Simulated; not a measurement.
Runs of the program on BaO. It takes space group P6_3/mmc (No. 194, hexagonal). The conventional cell has a = 3.819 Å, b = 3.819 Å, c = 6.654 Å, α = 90.00°, β = 90.00°, γ = 120.00°. Ba (site symmetry -6m2) is surrounded by 6 O at 2.76 Å. O (site symmetry -3m) is surrounded by 6 Ba at 2.76 Å. The cell comes from a database or a generator and needn't be the stable form of this composition.

```csv
screening (1/Å),gap on the mesh (eV),pressure (GPa)
0.2,(a),-2.0
0.1,4.14,-2.0
0.3,3.55,-1.9
0.15,3.96,-2.0
0.4,(b),-1.8
0.6,3.06,-1.6
```

Alike in all rows: task single point; level HSE06 form with a typed share of exact exchange; potentials or basis built-in PAW; no spin polarisation; cell as given; k mesh 4 × 4 × 2; cutoff (eV) 420; smearing fermi-dirac 0.05 eV; the mesh is coarse, so values aren't converged.

Fill in the values left out.

(a) 3.81; (b) 3.35.

Caveats: all runs use coarse meshes; spin-orbit coupling is left out, which moves the levels of the heavy elements; the PAW data sets come from PBE, with cores solved anew for the run's functional, which leaves a small shift of forces and pressure; the thresholds are loose for stress.

A k mesh can miss the band edges, and the runs leave out spin-orbit coupling on Ba.

Cost: 6 timed runs behind this (inputs of 4 atoms) took 13 to 14 s of wall time each (median 13 s), on 2 threads of Arm Neoverse V1. Launch command: `dft run input.yaml --threads 2 --pin off --max-ram 5632MiB --backend cpu --events-out ev --progress --plain --runs-dir out`. The hosts were shared, so the times are rough. The program was a development build.
